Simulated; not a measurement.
**How the vibrations of HfS change with volume**

These are results of DFT PBEsol, scalar-relativistic, plane waves, PAW, not measurements. Settings: 420 eV plane-wave cutoff, Γ-centred 12×12×12 mesh, Fermi-Dirac smearing of 0.15 eV. No spin polarisation. Phonons by linear response, acoustic sum rule imposed.

The cell, relaxed at this level:
```
CELL_PARAMETERS angstrom
3.35861 0.00000 0.00000
-1.67930 2.90864 0.00000
0.00000 0.00000 3.40736
ATOMIC_POSITIONS crystal
Hf 0.00000 0.00000 0.00000
S 0.66667 0.33333 0.50000
```

In a metal, frequencies depend on the k mesh and the smearing, soft modes most. Spin–orbit coupling is left out, which matters for heavy elements. A semilocal functional can close a gap that the real compound has.

Cells at 0.98 and 1.02 times the equilibrium volume were relaxed in shape and atoms as far as symmetry leaves them free; γ = −d ln ν / d ln V, modes matched by rank.

**Question.** Give the optical frequencies at Γ (cm⁻¹) at the three volumes and the mode Grüneisen parameters.

**Answer.**
```json
{"0.98 V": "326", "V": "313", "1.02 V": "300", "γ": "2.12", "degeneracy": "1"}
{"0.98 V": "331", "V": "322", "1.02 V": "313", "γ": "1.42", "degeneracy": "2"}
```

**Question.** What pressures hold the two strained cells, and what bulk modulus follows?

**Answer.** 3.44 GPa at 0.98 V and -3.10 GPa at 1.02 V, so B = −dP/d ln V ≈ 163 GPa.

Wall times, where recorded: PBEsol fixed-volume relaxation (2 runs, 2 atoms), 34 to 35 s each; PBEsol cell relaxation (2 atoms), 36 s; PBEsol phonon run (3 runs), 72 to 97 s each. They ran on one thread of Arm Neoverse V1 or Arm Neoverse V2. The times give a sense of scale, and aren't a controlled comparison. The hosts were shared with other jobs. The program was a development build.
